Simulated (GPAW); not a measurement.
# CdO (Monteponite) (Fm-3m) in GPAW: further runs

The runs below take CdO (Monteponite) through band structure, equation of state, with TPSS, PBE.

Program: GPAW 26.7.0. These are calculated values, not measurements. Logs are shortened: lines on timing, memory, paths and dates and some standing lists are left out, and cuts for length are marked. The log counts tension as positive stress, the text compression.

## 1. The crystal as given

The structure is cubic, space group Fm-3m (No. 225). The conventional cell has a = 4.699 Å, b = 4.699 Å, c = 4.699 Å, α = 90.00°, β = 90.00°, γ = 90.00°. Cd (site symmetry m-3m) has 6 O at 2.35 Å as nearest neighbours. Around O (site symmetry m-3m) lie 6 Cd at 2.35 Å.

## 2. Band structure, TPSS, spin-orbit coupling, no magnetisation

The input, run.py:

```python
import numpy as np
from ase.dft.bandgap import bandgap
from ase.io import read, write
from ase.units import GPa
from gpaw import GPAW, PW
from gpaw.spinorbit import soc_eigenstates

atoms = read('POSCAR')

calc = GPAW(mode=PW(800),
            xc='MGGA_X_TPSS+MGGA_C_TPSS',
            kpts={'size': (8, 8, 8), 'gamma': True},
            occupations={'name': 'fermi-dirac', 'width': 0.05},
            nbands=18,
            convergence={'density': 1e-05, 'energy': 1e-05},
            eigensolver='davidson',
            maxiter=150,
            txt='gpaw.txt')
atoms.calc = calc
energy = atoms.get_potential_energy()
forces = atoms.get_forces()
stress = atoms.get_stress()
calc.write('gs.gpw')
write('result.traj', atoms)
print(f'Energy: {energy:.6f} eV')
print('Forces (eV/A):')
print(forces.round(4))
print('Stress (GPa):', (stress / GPa).round(3))
print('Fermi level:', round(calc.get_fermi_level(), 4), 'eV')
print(f'Gap: {bandgap(calc)[0]:.4f} eV, direct: {bandgap(calc, direct=True)[0]:.4f} eV')

path = atoms.cell.bandpath('GXWKGLUWLK,UX', npoints=80, eps=1e-4)
bs_calc = calc.fixed_density(kpts=path, symmetry='off', nbands=27,
                             convergence={'bands': 'CBM+6.0', 'eigenstates': 1e-6}, txt='bands.txt')
bs = bs_calc.band_structure()
bs.write('bs.json')
print(f'Gap on the path: {bandgap(bs_calc)[0]:.4f} eV')

soc = soc_eigenstates(bs_calc, theta=54.7, phi=45, ignore_xc_potential=True)
np.savetxt('soc_bands.dat', soc.eigenvalues(), fmt='%.4f')
mesh = soc_eigenstates('gs.gpw', theta=54.7, phi=45, ignore_xc_potential=True)
np.savetxt('soc_mesh.dat', mesh.eigenvalues(), fmt='%.4f')
print('Fermi level with spin-orbit coupling:', round(mesh.fermi_level, 4), 'eV')
```

The input, POSCAR:

```
CdO
1.0
    0.0000000000      2.3495000000      2.3495000000
    2.3495000000      0.0000000000      2.3495000000
    2.3495000000      2.3495000000      0.0000000000
Cd O
1 1
Direct
    0.0000000000      0.0000000000      0.0000000000
    0.5000000000      0.5000000000      0.5000000000
```

Potentials or basis: GPAW PAW data sets (gpaw-data 1.2.1), pw.

Run with:

```
OMP_NUM_THREADS=1 python run.py
```

gpaw.txt:

```text
__  _  _
 | _ |_)|_||  |
 |__||  | ||/\| - 26.7.0

Input parameters:
  mode=PW(ecut=800.0),
  convergence={'density': 1e-05, 'energy': 1e-05},
  eigensolver=Davidson(niter=2),
  kpts=MonkhorstPack(size=(8, 8, 8), gamma=True),
  maxiter=150,
  nbands=18,
  occupations=Occupations(name='fermi-dirac', width=0.05),
  xc=XC(name='MGGA_X_TPSS+MGGA_C_TPSS')

Diagonalizing LCAO Hamiltonian
Converting LCAO to pw mode

               O

       Cd

Atoms  # Å, Bohr magnetons
|   | symbol |        x |        y |        z |    initial magnetic moments |
|---|--------|----------|----------|----------|-----------------------------|
| 0 |     Cd | 0.000000 | 0.000000 | 0.000000 | ( 0.0000,  0.0000,  0.0000) |
| 1 |      O | 2.349500 | 2.349500 | 2.349500 | ( 0.0000,  0.0000,  0.0000) |

Unit cell  # Å
| periodic |        x |        y |        z |  lengths |    angles |
|----------|----------|----------|----------|----------|-----------|
|      yes | 0.000000 | 2.349500 | 2.349500 | 3.322695 | 60.000000 |
|      yes | 2.349500 | 0.000000 | 2.349500 | 3.322695 | 60.000000 |
|      yes | 2.349500 | 2.349500 | 0.000000 | 3.322695 | 60.000000 |

Number of symmetries: 48
Symmetry operations  # r_c * U_cc + t_c -> r_c
|    | kind |            matrix            |
|----|------|------------------------------|
|  0 |  σ   |  1, 0, 0,  1, 0,-1,  1,-1, 0 |
|  1 |  C2  |  1, 0, 0,  1,-1, 0,  1, 0,-1 |
|  2 |  E   |  1, 0, 0,  0, 1, 0,  0, 0, 1 |
|  3 |  σ   |  1, 0, 0,  0, 0, 1,  0, 1, 0 |
|  4 |  C4  |  1, 0,-1,  1, 0, 0,  1,-1, 0 |
|  5 |  S6  |  1, 0,-1,  1,-1, 0,  1, 0, 0 |
|  6 |  σ   |  1, 0,-1,  0, 1,-1,  0, 0,-1 |
|  7 |  C3  |  1, 0,-1,  0, 0,-1,  0, 1,-1 |
|  8 |  S6  |  1,-1, 0,  1, 0, 0,  1, 0,-1 |
|  9 |  C4  |  1,-1, 0,  1, 0,-1,  1, 0, 0 |
| 10 |  C3  |  1,-1, 0,  0,-1, 1,  0,-1, 0 |
| 11 |  σ   |  1,-1, 0,  0,-1, 0,  0,-1, 1 |
| 12 |  σ   |  0, 1, 0,  1, 0, 0,  0, 0, 1 |
| 13 |  C4  |  0, 1, 0,  0, 1,-1, -1, 1, 0 |
| 14 |  C3  |  0, 1, 0,  0, 0, 1,  1, 0, 0 |
| 15 |  S6  |  0, 1, 0, -1, 1, 0,  0, 1,-1 |
| 16 |  C2  |  0, 1,-1,  1, 0,-1,  0, 0,-1 |
| 17 |  σ   |  0, 1,-1,  0, 1, 0, -1, 1, 0 |
| 18 |  S4  |  0, 1,-1,  0, 0,-1,  1, 0,-1 |
| 19 |  C4  |  0, 1,-1, -1, 1, 0,  0, 1, 0 |
| 20 |  C3  |  0, 0, 1,  1, 0, 0,  0, 1, 0 |
| 21 |  σ   |  0, 0, 1,  0, 1, 0,  1, 0, 0 |
| 22 |  S6  |  0, 0, 1,  0,-1, 1, -1, 0, 1 |
| 23 |  C4  |  0, 0, 1, -1, 0, 1,  0,-1, 1 |
| 24 |  S4  |  0, 0,-1,  1, 0,-1,  0, 1,-1 |
| 25 |  C3  |  0, 0,-1,  0, 1,-1,  1, 0,-1 |
| 26 |  C2  |  0, 0,-1,  0,-1, 0, -1, 0, 0 |
| 27 |  S6  |  0, 0,-1, -1, 0, 0,  0,-1, 0 |
| 28 |  S4  |  0,-1, 1,  1,-1, 0,  0,-1, 0 |
| 29 |  C4  |  0,-1, 1,  0, 0, 1, -1, 0, 1 |
| 30 |  C2  |  0,-1, 1,  0,-1, 0,  1,-1, 0 |
| 31 |  σ   |  0,-1, 1, -1, 0, 1,  0, 0, 1 |
| 32 |  C3  |  0,-1, 0,  1,-1, 0,  0,-1, 1 |
| 33 |  S6  |  0,-1, 0,  0, 0,-1, -1, 0, 0 |
| 34 |  S4  |  0,-1, 0,  0,-1, 1,  1,-1, 0 |
| 35 |  C2  |  0,-1, 0, -1, 0, 0,  0, 0,-1 |
| 36 |  C2  | -1, 1, 0,  0, 1, 0,  0, 1,-1 |
| 37 |  S6  | -1, 1, 0,  0, 1,-1,  0, 1, 0 |
| 38 |  S4  | -1, 1, 0, -1, 0, 1, -1, 0, 0 |
| 39 |  C3  | -1, 1, 0, -1, 0, 0, -1, 0, 1 |
| 40 |  S6  | -1, 0, 1,  0, 0, 1,  0,-1, 1 |
| 41 |  C2  | -1, 0, 1,  0,-1, 1,  0, 0, 1 |
| 42 |  C3  | -1, 0, 1, -1, 1, 0, -1, 0, 0 |
| 43 |  S4  | -1, 0, 1, -1, 0, 0, -1, 1, 0 |
| 44 |  C2  | -1, 0, 0,  0, 0,-1,  0,-1, 0 |
| 45 |  i   | -1, 0, 0,  0,-1, 0,  0, 0,-1 |
| 46 |  σ   | -1, 0, 0, -1, 1, 0, -1, 0, 1 |
| 47 |  C2  | -1, 0, 0, -1, 0, 1, -1, 1, 0 |

BZ-sampling:
  Number of BZ points: 512
  Number of IBZ points: 29

  Monkhorst-Pack size: [8, 8, 8]
  Monkhorst-Pack shift: [0.0625, 0.0625, 0.0625]

K-points  # in reciprocal-cell coordinates
|     |                                coordinates |     weight |
|-----|--------------------------------------------|------------|
|   0 | (  0.00000000,   0.00000000,   0.00000000) | 0.00195312 |
|   1 | (  0.12500000,   0.12500000,   0.00000000) | 0.01171875 |
|   2 | (  0.12500000,   0.12500000,   0.12500000) | 0.01562500 |
|   3 | (  0.25000000,   0.12500000,   0.12500000) | 0.02343750 |
|   4 | (  0.25000000,   0.25000000,   0.00000000) | 0.01171875 |
|   5 | (  0.25000000,   0.25000000,   0.12500000) | 0.04687500 |
|   6 | (  0.25000000,   0.25000000,   0.25000000) | 0.01562500 |
|   7 | (  0.37500000,   0.25000000,  -0.37500000) | 0.04687500 |
|   8 | (  0.37500000,   0.25000000,   0.12500000) | 0.04687500 |
|   9 | (  0.37500000,   0.25000000,   0.25000000) | 0.04687500 |
| ... |                                            |            |
|  28 | (  0.50000000,   0.50000000,   0.50000000) | 0.00781250 |

Plane wave coefficients: 1363
Cutoff: 800.0 eV

Spin-components: 1 (collinear spins)
Bands:           18
Projectors:      11
Spin-degeneracy: 2
Datatype:        complex128

Parallelization:
  kpt:    1
  domain: 1
  band:   1

Density:
  Valence electrons: 18.0
  Components: 1
  Grid points: [24 24 24]
  Charge: 0.0  # |e|

Potential:
  Grid points: [24 24 24]

species:
  Cd:
    name:    Cadmium
    Z:       48.0
    valence: 12
    core:    36
    charge:  0.0  # [|e|]
    compensation charges:
      type: gauss
      rc: 0.38  # [Å]
      lmax: 2
    cutoffs:
      filter: 2.12  # [Å]
      core: 2.62  # [Å]
    projectors
    | kind |    occ | energy [eV] | rcut [Å] |
    |------|--------|-------------|----------|
    |   5s |  2.000 |      -5.655 |    1.191 |
    |   5p |  0.000 |      -1.186 |    1.228 |
    |   4d | 10.000 |     -11.739 |    1.164 |
    |    s |        |      21.556 |    1.191 |
    |    p |        |      26.026 |    1.228 |
    |    d |        |      15.473 |    1.164 |

    Using partial waves for Cd as LCAO basis

  O:
    name:    Oxygen
    Z:       8.0
    valence: 6
    core:    2
    charge:  0.0  # [|e|]
    compensation charges:
      type: gauss
      rc: 0.21  # [Å]
      lmax: 2
    cutoffs:
      filter: 1.17  # [Å]
      core: 0.83  # [Å]
    projectors
    | kind |    occ | energy [eV] | rcut [Å] |
    |------|--------|-------------|----------|
    |   2s |  2.000 |     -23.961 |    0.688 |
    |   2p |  4.000 |      -9.029 |    0.598 |
    |    s |        |       3.251 |    0.688 |
    |    p |        |      18.182 |    0.598 |
    |    d |        |       0.000 |    0.619 |

    Using partial waves for O as LCAO basis

Reference energy: -154213.970638  # eV

eigensolver:
  Davidson
  Converge bands: occupied
  niter=2

density mixing:
  MSR1-Mixer
  Pratt-step length: 0.05
  Maximum mixing coefficient: 0.75
  Old densities: 10
  SVD Regularization: 0.005
  Good broyden scale: 1.0
  Trust region scale: 1.0
  Backstep threshold: 4.0
  History deletion threshold: 6.0
  Fourier metric: weight=20.0, sigma=0.015

occupation numbers:
  Fermi-Dirac:
    width: 0.0500  # eV

poisson solver:
  ecut: 6400.0  # eV

xc functional:
  name: MGGA_X_TPSS+MGGA_C_TPSS with 2 nearest neighbor stencil

convergence criteria:
- Maximum integral of absolute [dens]ity change: 1e-05 electrons / valence electron
- Maximum [total energy] change in last 3 cyles: 1e-05 eV / valence electron
- Maximum integral of absolute [eigenst]ate change: 4e-08 eV^2 / valence electron
maximum number of iterations: 150

SCF iterations
|iter     | |      energy | eigst |  dens |
|---------|-|-------------|-------|-------|
|iter:   1| |  144.055842 | +3.36 |       |
|iter:   2| |   28.088141 | +1.52 | -0.54 |
|iter:   3| |  -22.233194 | +0.87 | -0.77 |
|iter:   4| |  -21.669382 | -1.49 | -0.74 |
|iter:   5| |  -18.454813 | -1.64 | -0.79 |
|iter:   6| |  -18.136364 | -2.54 | -0.95 |
|iter:   7| |  -17.124994 | -1.77 | -0.99 |
|iter:   8| |  -21.804150 | -0.28 | -1.16 |
|iter:   9| |  -21.805492 | -1.94 | -0.78 |
|iter:  10| |  -22.098782 | -2.92 | -0.77 |
|iter:  11| |  -16.615766 | -0.62 | -0.75 |
|iter:  12| |  -20.432099 | -1.06 | -1.26 |
|iter:  13| |  -16.637723 | -0.76 | -0.85 |
|iter:  14| |  -16.572071 | -1.55 | -1.42 |
|iter:  15| |  -16.589223 | -3.25 | -2.65 |
|iter:  16| |  -16.589163 | -4.81 | -2.88 |
|iter:  17| |  -16.589107c| -5.09 | -3.30 |
|iter:  18| |  -16.589110c| -6.43 | -4.27 |
|iter:  19| |  -16.589110c| -7.46c| -4.52 |
|iter:  20| |  -16.589110c| -8.24c| -5.57c|

Converged in 20 steps
Energy contributions relative to reference atoms: (reference = -154213.970638)

Energy contributions:
  Kinetic:          29.424388
  Coulomb:         -26.253581
  Zero:              0.294454
  External:          0.000000
  Xc:              -20.053911
  Entropy:          -0.000921
  Spinorbit:         0.000000
  ----------------------------
  Free energy:     -16.589570
  Extrapolated:    -16.589110

dipole moment: (-15.254649, -15.254649, -15.254649)  # |e|*Ang

Fermi level: 6.393
Eigenvalues  # (at kpt = [0.000, 0.000, 0.000])
| band index |      eig [eV] | occ [0-2] |
|------------|---------------|-----------|
|          0 |       -11.639 |     2.000 |
|        ... |               |           |
|          2 |        -0.331 |     2.000 |
|          3 |        -0.331 |     2.000 |
|          4 |        -0.005 |     2.000 |
|          5 |        -0.005 |     2.000 |
|          6 |         4.814 |     2.000 |
|          7 |         4.814 |     2.000 |
[... 8 lines left out ...]
|         16 |        24.761 |     0.000 |
|         17 |        29.705 |     0.000 |

No gap
No difference between direct/indirect transitions

Forces  # eV/Ang
|        x |        y |        z |
|----------|----------|----------|
|  0.00000 | -0.00000 | -0.00000 |  # Cd   0
| -0.00000 |  0.00000 |  0.00000 |  # O    1

Stress tensor  # eV/Ang^3
|         x |         y |         z |
|-----------|-----------|-----------|
| -0.008900 |  0.000000 | -0.000000 |
|  0.000000 | -0.008900 | -0.000000 |
| -0.000000 | -0.000000 | -0.008900 |

# Writing to gs.gpw (mode='')
```

It took 2.3 min on 1 thread of Intel Xeon Platinum 8488C (Sapphire Rapids), shared host; peak memory 0.39 GiB.

Results:

* Free energy: -16.5896 eV
* Pressure: 1.4 GPa
* Band gap along the path: none (metal or under the smearing width)

Levels at the corners of the path, in eV from the Fermi level:
```tsv
point	band 14	band 15	band 16	band 17	band 18	band 19	band 20
Γ	-1.63	-1.56	-1.56	-1.56	-1.56	-0.60	-0.60
X	-4.61	-2.59	-2.59	-2.52	-2.52	3.99	3.99
W	-3.22	-3.20	-3.20	-2.00	-2.00	6.11	6.11
K	-3.61	-3.04	-3.04	-1.44	-1.44	5.52	5.52
Γ	-1.63	-1.56	-1.56	-1.56	-1.56	-0.60	-0.60
L	-3.89	-0.16	-0.16	-0.12	-0.12	4.15	4.15
U	-3.61	-3.04	-3.04	-1.44	-1.44	5.52	5.52
W	-3.22	-3.20	-3.20	-2.00	-2.00	6.11	6.11
L	-3.89	-0.16	-0.16	-0.12	-0.12	4.15	4.15
K	-3.61	-3.04	-3.04	-1.44	-1.44	5.52	5.52
U	-3.61	-3.04	-3.04	-1.44	-1.44	5.52	5.52
X	-4.61	-2.59	-2.59	-2.52	-2.52	3.99	3.99
```

Caveat: spin-orbit coupling was added after a scalar SCF, so levels and gaps hold it while energy, forces, pressure and moments don't; this program's spin-orbit splittings come out too wide for heavy elements; the PAW data sets were made with another functional, which shifts forces and pressure a little; this crystal is a semiconductor, whose small gap the functional closes, so the metal is an error of the method.

(Part 1 of 2 ends here.)
